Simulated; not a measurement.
# Ti (P6_3/mmc): relaxation of cell and atoms with PBEsol

Aim: the relaxation of cell and atoms of Ti with PBEsol.

All numbers are computed with an electronic-structure code; they aren't measurements. Logs are shortened: lines on timing, memory, paths and dates and some standing lists are left out, and cuts for length are marked.

**1. Starting point**

It takes space group P6_3/mmc (No. 194, hexagonal). Conventional cell: a = 2.950 Å, b = 2.950 Å, c = 4.680 Å, α = 90.00°, β = 90.00°, γ = 120.00°. Ti (site symmetry -6m2) is surrounded by 12 Ti at 2.89 to 2.95 Å.

**2. Relaxation of cell and atoms, PBEsol, target pressure 30 GPa, at which the enthalpy is minimised**

The input, input.yaml:

```yaml
crystal:
  lattice:
    - [2.95, 0.0, 0.0]
    - [-1.475, 2.5547749412, 0.0]
    - [0.0, 0.0, 4.68]
  atoms:
    - { symbol: Ti, position: [0.6666666667, 0.3333333333, 0.75] }
    - { symbol: Ti, position: [0.3333333333, 0.6666666667, 0.25] }
kpoints:
  mp_grid: { grid: [10, 10, 6] }
scf:
  occupations: { method: fermi_dirac, width: 0.05 }
hamiltonian:
  xc: pbesol
  pseudopotentials: { kind: all_electron, lapw: { basis_error: 0.001 } }
output:
  forces: true
  stress: true
relax:
  f_tol: 0.005
  max_steps: 60
  cell: { p_target: 30 }
```

Potentials or basis: all-electron LAPW, scalar-relativistic.

The run is started by

```console
$ dft run input.yaml --threads 1 --pin off --max-ram 3072MiB --backend cpu --events-out ev --progress --plain --runs-dir out
```

Output:

```text
Warning: RAYON_NUM_THREADS=1 ignored (pool sized by the plan → 1); use --threads N
The last accepted step is kept in <dir> (removed where the run ends without a failure and the disk answers)
LAPW: plane waves up to 7.808 Å⁻¹, error target 1.0e-3 eV per atom; small_component_spin mean_spin; Ti in spheres of 1.404 Å, 12 of its electrons in bands, Dirac shells [] (how accurate: hamiltonian.pseudopotentials.lapw.basis_error, Limitations)
Engine: dft, x86_64-unknown-linux-gnu
Pseudopotentials: kind: all_electron
Pseudopotential: Ti, LAPW, valence charge 12, lapw/all_electron/scalar/gaussian/Ti, Koelling and Harmon's equation, gaussian nucleus
Functional definition: PBEsol
  exchange = pbesol_x
  correlation = pbesol_c
Crystal: 2 atoms, lattice volume = 35.271 Å³
Basis set: ecut = 232.2892655295652 eV, 287 PW (Γ), exchange–correlation at level 2
Bands: 16, of which v1, the nominal top of the filled ones, is band 12 counted from 1 (11 counted from 0)
Symmetry: 24 space group operations
Space group: P63/mmc (ITA 194), of the structure as read, at distance tolerance 3.3e-5 Å
k-points: 56 of 600
Non-local potential: Ti, projectors of the file, none
Initial density: superposition of atomic densities (chi_scale 0.1, normalization cell)
Initial wavefunctions: plane waves of lowest kinetic energy (no species holds an atomic orbital)
Functional: x = pbesol(κ = 0.804, μ = 0.12345679012345678), c = pbesol(β = 0.046)
iter 1 solved again at ethr=8.89e-4 eV; its pass at ethr=1.00e-1 eV (dr2=2.13e-1 eV) is discarded
SCF iter   1: F=—  HF=-46415.533664 eV  |F-HF|=—  |Δ(HF+E_count)|=         —  Δρ=2.83e-2  dr2=2.15e-1  ethr=8.89e-4  ⟨swp⟩=2.5  Hψ=6299  notcnv=0
preconditioner: auto → none  [metal: Δε(μ)=0.024 eV  Ē_g=3.116 eV  σ=0.050 eV  W_gap=0.12  n_scr=8 (ndim 8)  ℏωp=17.7 eV  f_vac=0.000  D(μ)=1.85/eV (n_scr^D=22)  sad-step TF]
SCF iter   2: F=—  HF=-46415.145319 eV  |F-HF|=—  |Δ(HF+E_count)|=   3.88e-1  Δρ=9.23e-3  dr2=3.15e-2  ethr=8.89e-4  ⟨swp⟩=3.0  Hψ=3345  notcnv=0
SCF iter   3: F=—  HF=-46415.119304 eV  |F-HF|=—  |Δ(HF+E_count)|=         —  Δρ=6.09e-3  dr2=1.20e-2  ethr=1.31e-4  ⟨swp⟩=2.4  Hψ=3049  notcnv=0
the basis was enlarged: its passes take 135.8 KiB over the memory plan, 1 of 1 planned eigensolver slots
iter 4 solved again at ethr=4.28e-7 eV; its pass at ethr=4.99e-5 eV (dr2=1.03e-4 eV) is discarded
SCF iter   4: F=—  HF=-46415.117221 eV  |F-HF|=—  |Δ(HF+E_count)|=   2.08e-3  Δρ=5.72e-4  dr2=1.03e-4  ethr=4.28e-7  ⟨swp⟩=2.4  Hψ=4718  notcnv=0
SCF iter   5: F=—  HF=-46415.117199 eV  |F-HF|=—  |Δ(HF+E_count)|=   2.16e-5  Δρ=8.19e-5  dr2=2.08e-6  ethr=4.28e-7  ⟨swp⟩=2.0  Hψ=2849  notcnv=0
SCF iter   6: F=—  HF=-46415.117198 eV  |F-HF|=—  |Δ(HF+E_count)|=   7.14e-7  Δρ=1.29e-5  dr2=4.35e-8  ethr=8.67e-9  ⟨swp⟩=2.2  Hψ=2859  notcnv=0
SCF iter   7: F=-46415.117198 eV  HF=-46415.117198 eV  |F-HF|=2.62e-10  |Δ(HF+E_count)|=   9.56e-8  Δρ=6.64e-7  dr2=1.35e-10  ethr=1.81e-10  ⟨swp⟩=3.0  Hψ=3068  notcnv=0
SCF 1 converged in 7 iterations: F = -46415.117198 eV  dr2 = 1.35e-10
relax step   1: F+E_penalty+E_count = -46415.11719833 eV  Δ(F+E_penalty+E_count) = +0.000e0 eV  max|allowed force component| = 4.048e-17 eV/Å  Δτ_max = 0.0000 Å  P = -5.714 GPa  Ω = 35.271 Å³  (7 SCF iters, accepted)
Crystal: 2 atoms, lattice volume = 30.362 Å³
Basis set: ecut = 256.6955798086645 eV, 287 PW (Γ), exchange–correlation at level 2
Initial density: handed on by an earlier stage of this run
Initial wavefunctions: those handed on with the density
iter 1 solved again at ethr=2.69e-6 eV; its pass at ethr=1.00e-1 eV (dr2=6.46e-4 eV) is discarded
SCF iter   1: F=—  HF=-46415.031559 eV  |F-HF|=—  |Δ(HF+E_count)|=         —  Δρ=1.78e-3  dr2=6.21e-4  ethr=2.69e-6  ⟨swp⟩=3.6  Hψ=5906  notcnv=0
preconditioner: auto → none  [metal: Δε(μ)=0.006 eV  Ē_g=3.147 eV  σ=0.050 eV  W_gap=0.03  n_scr=8 (ndim 8)  ℏωp=19.1 eV  f_vac=0.000  D(μ)=2.03/eV (n_scr^D=22)]
iter 2 solved again at ethr=2.22e-7 eV; its pass at ethr=2.59e-6 eV (dr2=5.33e-5 eV) is discarded
SCF iter   2: F=—  HF=-46415.029576 eV  |F-HF|=—  |Δ(HF+E_count)|=   1.98e-3  Δρ=4.68e-4  dr2=5.33e-5  ethr=2.22e-7  ⟨swp⟩=2.0  Hψ=4885  notcnv=0
SCF iter   3: F=—  HF=-46415.029466 eV  |F-HF|=—  |Δ(HF+E_count)|=   1.10e-4  Δρ=2.43e-4  dr2=9.85e-6  ethr=2.22e-7  ⟨swp⟩=3.0  Hψ=3031  notcnv=0
SCF iter   4: F=—  HF=-46415.029466 eV  |F-HF|=—  |Δ(HF+E_count)|=   6.36e-7  Δρ=3.69e-5  dr2=1.45e-7  ethr=4.10e-8  ⟨swp⟩=2.8  Hψ=2918  notcnv=0
SCF iter   5: F=-46415.029466 eV  HF=-46415.029466 eV  |F-HF|=3.03e-9  |Δ(HF+E_count)|=   1.87e-7  Δρ=4.64e-6  dr2=2.96e-9  ethr=6.03e-10  ⟨swp⟩=3.0  Hψ=2968  notcnv=0
SCF 2 converged in 5 iterations: F = -46415.029466 eV  dr2 = 2.96e-9
relax step   2: F+E_penalty+E_count = -46415.02946638 eV  Δ(F+E_penalty+E_count) = +8.773e-2 eV  max|allowed force component| = 7.957e-16 eV/Å  Δτ_max = 0.0000 Å  P = +13.520 GPa  Ω = 30.362 Å³  (5 SCF iters, accepted)
Crystal: 2 atoms, lattice volume = 27.139 Å³
Basis set: ecut = 276.63968274744184 eV, 287 PW (Γ), exchange–correlation at level 2
iter 1 solved again at ethr=3.32e-6 eV; its pass at ethr=1.00e-1 eV (dr2=7.97e-4 eV) is discarded
SCF iter   1: F=—  HF=-46414.556420 eV  |F-HF|=—  |Δ(HF+E_count)|=         —  Δρ=2.08e-3  dr2=7.73e-4  ethr=3.32e-6  ⟨swp⟩=3.4  Hψ=5713  notcnv=0
preconditioner: auto → none  [metal: Δε(μ)=0.115 eV  Ē_g=3.443 eV  σ=0.050 eV  W_gap=0.48  n_scr=2 (ndim 8)  ℏωp=20.2 eV  f_vac=0.000  D(μ)=1.49/eV (n_scr^D=22)]
iter 2 solved again at ethr=2.67e-7 eV; its pass at ethr=3.22e-6 eV (dr2=6.42e-5 eV) is discarded
SCF iter   2: F=—  HF=-46414.554662 eV  |F-HF|=—  |Δ(HF+E_count)|=   1.76e-3  Δρ=5.05e-4  dr2=6.41e-5  ethr=2.67e-7  ⟨swp⟩=2.0  Hψ=4880  notcnv=0
SCF iter   3: F=—  HF=-46414.554596 eV  |F-HF|=—  |Δ(HF+E_count)|=   6.57e-5  Δρ=2.57e-4  dr2=1.27e-5  ethr=2.67e-7  ⟨swp⟩=2.6  Hψ=2890  notcnv=0
SCF iter   4: F=—  HF=-46414.554593 eV  |F-HF|=—  |Δ(HF+E_count)|=   3.17e-6  Δρ=5.11e-5  dr2=3.96e-7  ethr=5.29e-8  ⟨swp⟩=2.6  Hψ=2888  notcnv=0
SCF iter   5: F=-46414.554593 eV  HF=-46414.554593 eV  |F-HF|=6.11e-10  |Δ(HF+E_count)|=   3.18e-8  Δρ=4.67e-6  dr2=2.79e-9  ethr=1.65e-9  ⟨swp⟩=3.0  Hψ=3018  notcnv=0
SCF 3 converged in 5 iterations: F = -46414.554593 eV  dr2 = 2.79e-9
relax step   3: F+E_penalty+E_count = -46414.55459322 eV  Δ(F+E_penalty+E_count) = +4.749e-1 eV  max|allowed force component| = 6.430e-16 eV/Å  Δτ_max = 0.0000 Å  P = +35.310 GPa  Ω = 27.139 Å³  (5 SCF iters, accepted)
Crystal: 2 atoms, lattice volume = 27.857 Å³
Basis set: ecut = 271.8671062706361 eV, 287 PW (Γ), exchange–correlation at level 2
iter 1 solved again at ethr=2.33e-7 eV; its pass at ethr=1.00e-1 eV (dr2=5.59e-5 eV) is discarded
SCF iter   1: F=—  HF=-46414.700018 eV  |F-HF|=—  |Δ(HF+E_count)|=         —  Δρ=5.49e-4  dr2=6.03e-5  ethr=2.33e-7  ⟨swp⟩=4.0  Hψ=6044  notcnv=0
preconditioner: auto → none  [metal: Δε(μ)=0.085 eV  Ē_g=3.395 eV  σ=0.050 eV  W_gap=0.37  n_scr=2 (ndim 8)  ℏωp=19.9 eV  f_vac=0.000  D(μ)=1.57/eV (n_scr^D=22)]
iter 2 solved again at ethr=2.05e-8 eV; its pass at ethr=2.33e-7 eV (dr2=4.91e-6 eV) is discarded
SCF iter   2: F=—  HF=-46414.699915 eV  |F-HF|=—  |Δ(HF+E_count)|=   1.04e-4  Δρ=1.41e-4  dr2=4.91e-6  ethr=2.05e-8  ⟨swp⟩=2.0  Hψ=4868  notcnv=0
SCF iter   3: F=—  HF=-46414.699911 eV  |F-HF|=—  |Δ(HF+E_count)|=   4.05e-6  Δρ=6.81e-5  dr2=9.32e-7  ethr=2.05e-8  ⟨swp⟩=2.3  Hψ=2857  notcnv=0
SCF iter   4: F=—  HF=-46414.699910 eV  |F-HF|=—  |Δ(HF+E_count)|=   1.73e-7  Δρ=2.17e-5  dr2=8.86e-8  ethr=3.88e-9  ⟨swp⟩=2.2  Hψ=2855  notcnv=0
SCF iter   5: F=-46414.699910 eV  HF=-46414.699910 eV  |F-HF|=2.47e-10  |Δ(HF+E_count)|=   7.55e-9  Δρ=3.19e-6  dr2=1.47e-9  ethr=3.69e-10  ⟨swp⟩=2.9  Hψ=2911  notcnv=0
SCF 4 converged in 5 iterations: F = -46414.699910 eV  dr2 = 1.47e-9
relax step   4: F+E_penalty+E_count = -46414.69991044 eV  Δ(F+E_penalty+E_count) = -1.453e-1 eV  max|allowed force component| = 2.128e-16 eV/Å  Δτ_max = 0.0000 Å  P = +29.546 GPa  Ω = 27.857 Å³  (5 SCF iters, accepted)
Crystal: 2 atoms, lattice volume = 27.799 Å³
Basis set: ecut = 272.2453574567435 eV, 287 PW (Γ), exchange–correlation at level 2
iter 1 solved again at ethr=2.97e-9 eV; its pass at ethr=1.00e-1 eV (dr2=7.13e-7 eV) is discarded
SCF iter   1: F=—  HF=-46414.689147 eV  |F-HF|=—  |Δ(HF+E_count)|=         —  Δρ=5.81e-5  dr2=7.41e-7  ethr=2.97e-9  ⟨swp⟩=5.1  Hψ=6188  notcnv=0
preconditioner: auto → none  [metal: Δε(μ)=0.082 eV  Ē_g=3.396 eV  σ=0.050 eV  W_gap=0.36  n_scr=2 (ndim 8)  ℏωp=19.9 eV  f_vac=0.000  D(μ)=1.57/eV (n_scr^D=22)]
iter 2 solved again at ethr=2.77e-10 eV; its pass at ethr=2.97e-9 eV (dr2=6.65e-8 eV) is discarded
SCF iter   2: F=—  HF=-46414.689146 eV  |F-HF|=—  |Δ(HF+E_count)|=   7.94e-7  Δρ=1.55e-5  dr2=6.65e-8  ethr=2.77e-10  ⟨swp⟩=2.0  Hψ=4836  notcnv=0
SCF iter   3: F=-46414.689146 eV  HF=-46414.689146 eV  |F-HF|=4.95e-9  |Δ(HF+E_count)|=   5.34e-8  Δρ=6.91e-6  dr2=9.98e-9  ethr=2.77e-10  ⟨swp⟩=2.4  Hψ=2863  notcnv=0
SCF 5 converged in 3 iterations: F = -46414.689146 eV  dr2 = 9.98e-9
relax step   5: F+E_penalty+E_count = -46414.68914604 eV  Δ(F+E_penalty+E_count) = +1.076e-2 eV  max|allowed force component| = 2.313e-16 eV/Å  Δτ_max = 0.0000 Å  P = +29.979 GPa  Ω = 27.799 Å³  (3 SCF iters, accepted)
Crystal: 2 atoms, lattice volume = 27.795 Å³
Basis set: ecut = 272.270726530642 eV, 287 PW (Γ), exchange–correlation at level 2
iter 1 solved again at ethr=2.15e-9 eV; its pass at ethr=1.00e-1 eV (dr2=5.16e-7 eV) is discarded
SCF iter   1: F=—  HF=-46414.688426 eV  |F-HF|=—  |Δ(HF+E_count)|=         —  Δρ=5.04e-5  dr2=6.24e-7  ethr=2.15e-9  ⟨swp⟩=5.3  Hψ=6234  notcnv=0
preconditioner: auto → none  [metal: Δε(μ)=0.078 eV  Ē_g=3.397 eV  σ=0.050 eV  W_gap=0.35  n_scr=2 (ndim 8)  ℏωp=19.9 eV  f_vac=0.000  D(μ)=1.57/eV (n_scr^D=22)]
SCF iter   2: F=-46414.688426 eV  HF=-46414.688426 eV  |F-HF|=2.54e-8  |Δ(HF+E_count)|=   1.09e-7  Δρ=1.65e-5  dr2=6.00e-8  ethr=2.15e-9  ⟨swp⟩=2.0  Hψ=2833  notcnv=0
SCF 6 converged in 2 iterations: F = -46414.688426 eV  dr2 = 6.00e-8
relax step   6: F+E_penalty+E_count = -46414.68842563 eV  Δ(F+E_penalty+E_count) = +7.204e-4 eV  max|allowed force component| = 1.480e-16 eV/Å  Δτ_max = 0.0000 Å  P = +30.000 GPa  Ω = 27.795 Å³  (2 SCF iters, accepted)
iter 1 solved again at ethr=2.46e-10 eV; its pass at ethr=1.00e-1 eV (dr2=5.91e-8 eV) is discarded
SCF iter   1: F=—  HF=-46414.688428 eV  |F-HF|=—  |Δ(HF+E_count)|=         —  Δρ=1.65e-5  dr2=5.97e-8  ethr=2.46e-10  ⟨swp⟩=3.5  Hψ=5010  notcnv=0  reapply=7
SCF iter   2: F=-46414.688428 eV  HF=-46414.688428 eV  |F-HF|=2.28e-9  |Δ(HF+E_count)|=   1.78e-7  Δρ=6.72e-6  dr2=7.77e-9  ethr=2.46e-10  ⟨swp⟩=2.0  Hψ=2833  notcnv=0
SCF 7 converged in 2 iterations: F = -46414.688428 eV  dr2 = 7.77e-9
relax step   7: F+E_penalty+E_count = -46414.68842833 eV  Δ(F+E_penalty+E_count) = -2.705e-6 eV  max|allowed force component| = 7.401e-17 eV/Å  Δτ_max = 0.0000 Å  P = +30.000 GPa  Ω = 27.795 Å³  stress off target by 5.82e-4 GPa  SCF on the basis re-selected at this cell (its energy is not comparable with the rows above)  (2 SCF iters)
basis re-selected at this cell: Δ(F+E_penalty+E_count) = -2.705e-6 eV, ΔP = -0.000 GPa vs the last step (what re-selecting the basis moved, after the strain that the cell walked since its last selection, with what the two solves' SCF thresholds leave and, on support functions, any second-order correction that the steps lacked; it is no measure of the basis error at this ecutwfc). This SCF's stress stands 5.82e-4 GPa from its target on what of the cell is left free (relax.cell.stress_tol is 5.00e-2 GPa) and its largest allowed force component is 7.40e-17 eV/Å (relax.f_tol is 5.00e-3 eV/Å): within both
SCF converged after 2 iterations
Free energy (F): -46414.688428 eV
Harris-Foulkes:  -46414.688428 eV  (|F-HF|=2.28e-9)
Internal energy: -46414.674896 eV  (E = F + TS)
E sigma→0 (E₀):  -46414.681662 eV
Entropy (-TS):   -0.013532 eV (-6.766 meV/atom)
Fermi energy:    17.644228 eV
--- Per-component energies (eV) ---
  E_band       = -205.222576
  E_kinetic    = 46871.820537
  E_xc         = -2248.521755
  E_electrostatic = -91037.973679  (all electrons and nuclei)
  E_smearing   = -0.013532  (= −TS)
  E_closure    = 0.000000  (closes the sum)
  E_atoms      = -46400.709995  (free atoms, spherical and without spin; not in F)
  Σ components = -46414.688428   (vs F -46414.688428, Δ=0.00e0)
  Basis errors (estimates in eV, not in F): energy 1.4e-4 per atom: plane waves 1.1e-4 (6.1e-5 summed), levels above the bands 8.5e-11, relativity 4.0e-9, radial functions 2.7e-5, core shells 6.1e-7; eigenvalues (radial functions only) 4.9e-7; not estimated: angular momenta, meshes, grids; target (lapw.basis_error) 1.0e-3; muffin-tin radii Ti 1.297 Å
--- Forces (eV/Å), atoms counted from 1 ---
  atom   1  Ti    -0.00000000     0.00000000     0.00000000
  atom   2  Ti     0.00000000     0.00000000    -0.00000000
  max |Σ_I F_I| component: 7.40e-17 eV/Å
--- Stress (GPa, compression-positive) ---
       29.999889       0.000000      -0.000000
        0.000000      29.999889       0.000000
       -0.000000       0.000000      29.999418
  P = ⅓ Tr σ = 29.9997 GPa (299.997 kbar)
--- Relaxed structure (6 steps of the walk, 6 accepted, 1 SCFs on fresh bases) ---
  F+E_penalty+E_count = -46414.68842833 eV   max|allowed force component| = 7.401e-17 eV/Å   (the final SCF, on the basis selected at the relaxed cell)
  cell:  # Å, volume = 27.7948 Å³
    - [2.7215298212484376, -3.4919289536315384e-34, -2.3099064912911445e-34]
    - [-1.3607649106242188, 2.3569139623580697, -7.164479702815774e-18]
    - [-3.664529620056471e-34, -1.3124351765273e-17, 4.33317247666925]
  atoms:
    - { symbol: Ti, position: [0.6666666666666666, 0.33333333333333326, 0.75] }
    - { symbol: Ti, position: [0.33333333333333326, 0.6666666666666665, 0.24999999999999997] }
```

Run time: 41 s. Hardware: 1 thread of Intel Xeon Platinum 8175M at 2.50GHz (Skylake/Cascade Lake), shared host; peak memory 0.34 GiB.

Results:

| Item | Value |
| --- | --- |
| Free energy | -46414.6884 eV |
| Relaxed volume | 13.90 Å³/atom |
| Relaxed cell | a = 2.722 Å, b = 2.722 Å, c = 4.333 Å, α = 90.00°, β = 90.00°, γ = 120.00° |
| Space group after relaxing (to 0.05 Å) | P6_3/mmc (No. 194) |
| Energy change on relaxing (the enthalpy is what falls) | +214.4 meV/atom |
| Ionic steps | 7 |
| Pressure after relaxing | 30.0 GPa |

Step by step:
```tsv
step	energy change (eV)	largest force (eV/Å)	volume (Å³)
1	0.0000	0.0000	35.27
2	0.0877	0.0000	30.36
3	0.5626	0.0000	27.14
4	0.4173	0.0000	27.86
5	0.4281	0.0000	27.80
6	0.4288	0.0000	27.79
7	0.4288	0.0000	27.79
```

Final structure:
```cif
data_structure
_symmetry_space_group_name_H-M 'P 1'
_symmetry_Int_Tables_number 1
_cell_length_a 2.7215
_cell_length_b 2.7215
_cell_length_c 4.3332
_cell_angle_alpha 90.000
_cell_angle_beta 90.000
_cell_angle_gamma 120.000
_cell_volume 27.79
loop_
_atom_site_label
_atom_site_type_symbol
_atom_site_fract_x
_atom_site_fract_y
_atom_site_fract_z
_atom_site_occupancy
Ti1 Ti 0.66667 0.33333 0.75000 1
Ti2 Ti 0.33333 0.66667 0.25000 1
```

Caveat: the volume moved by over 15 %.
